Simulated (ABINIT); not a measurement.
# Si: single point with PBE

The system is Si.

```
Si
1.0
     0.00000    0.00000    2.46635
     2.62054    0.00000    0.00000
     0.00000    4.53891    0.00000
Si
2
Direct
  0.86500 0.02041 0.90928
  0.13500 0.47959 0.59072
```

This isn't the form of Si at room conditions, which is diamond.

- Program: ABINIT 10.8.3 (patched build)
- Task: single point
- Functional: PBE
- Potentials or basis: JTH PAW PBE v2.0
- Cutoff: 408 eV
- k mesh: 11 × 10 × 6
- Occupations: fermi-dirac, width 0.05 eV
- Spin: no spin polarisation
- Fine-grid cutoff: 816.342 eV

```
Pressure               : 42.7 GPa
Largest force          : 8.066 eV/Å
Band gap on the k mesh : none (metal or under the smearing width)
```

Forces in eV/Å, atoms in the order of the input:
```
Si  -1.521  7.630 -2.130
Si   1.521 -7.630  2.130
```

Stress tensor (GPa, compression positive):
```
 46.82 -12.24   4.45
-12.24  54.42 -18.71
  4.45 -18.71  27.00
```

Levels at points of the mesh, in eV from the Fermi level:
| k point | band 1 | band 2 | band 3 | band 4 | band 5 | band 6 | band 7 | band 8 |
| --- | --- | --- | --- | --- | --- | --- | --- | --- |
| (0.00, 0.00, 0.00) | -15.88 | -7.46 | -5.14 | 2.63 | 4.29 | 5.88 | 7.47 | 10.90 |
| (0.00, 0.50, 0.00) | -11.01 | -10.53 | -2.87 | -2.73 | 0.23 | 0.72 | 10.47 | 10.96 |
| (0.00, 0.00, 0.50) | -15.61 | -9.79 | 0.07 | 2.78 | 3.29 | 4.56 | 6.33 | 8.34 |
| (0.00, 0.50, 0.50) | -10.77 | -10.28 | -4.87 | -4.57 | 4.97 | 5.62 | 8.00 | 8.27 |

Wall time 27 s on 1 thread of Arm Neoverse V2, on a shared host, peak memory 0.12 GiB.

Caveat: the pressure on the cell as given is tens of GPa; forces of over 1 eV/Å show positions far from the minimum, so gaps and moduli don't describe the material at rest; the atomic spheres overlap.
